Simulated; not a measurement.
**RbZn4As3, single run**

Input:

```yaml
crystal:
  lattice:
    - [4.157666, 0.0, 0.0]
    - [0.0, 4.157666, 0.0]
    - [0.0, 0.0, 10.320906]
  atoms:
    - { symbol: Rb, position: [0.0, 0.0, 0.5] }
    - { symbol: Zn, position: [0.0, 0.5, 0.15912] }
    - { symbol: Zn, position: [0.5, 0.0, 0.15912] }
    - { symbol: Zn, position: [0.0, 0.5, 0.84088] }
    - { symbol: Zn, position: [0.5, 0.0, 0.84088] }
    - { symbol: As, position: [0.5, 0.5, 0.29233] }
    - { symbol: As, position: [0.5, 0.5, 0.70767] }
    - { symbol: As, position: [0.0, 0.0, 0.0] }
  symmetry: { tolerance: 0.0003 }
kpoints:
  mp_grid: { grid: [4, 4, 2], shift: [0, 0, 0] }
magnetization:
  spin_polarized: true
  spin_orbit: true
scf:
  occupations: { method: cold, width: 0.0116 }
  max_iter: 75
hamiltonian:
  pseudopotentials: { kind: nc }
  xc: r2scan
basis:
  ecutwfc: 500
output:
  forces: true
  stress: true
  eigenvalues: true
```

Launch command:

```bash
dft run input.yaml --threads 1 --pin off --max-ram 2560MiB --backend cpu --events-out ev --progress --plain --runs-dir out
```

Origin of the cell: a database entry, scaled a little.

Output:

```
Error: 2 input errors — fix all and re-run
  1. inconsistent input (magnetization.spin_orbit, magnetization.noncollinear): true requires noncollinear: true — spin–orbit coupling acts on 2-spinor wavefunctions; set both flags
  2. inconsistent input (magnetization.spin_orbit, hamiltonian.pseudopotentials.kind): true requires a fully-relativistic hamiltonian.pseudopotentials.kind (nc_fr or paw_fr), or kind: all_electron without datasets and paw, which then solves Dirac's equation on LAPW. paw_fr resolves this project's PAW files (source: dft) by j as it reads them
```

What went wrong?

It holds spin-orbit coupling on scalar files: `magnetization` typed as { spin_polarized: true, spin_orbit: true }; `hamiltonian.pseudopotentials` typed as { kind: nc }. The input was rejected before any iteration.

Cost: the run behind this (8 atoms in its input) lasted 0.01 s of wall time on one thread of Arm Neoverse V2. The host was shared, so the time is rough. The program was a development build.
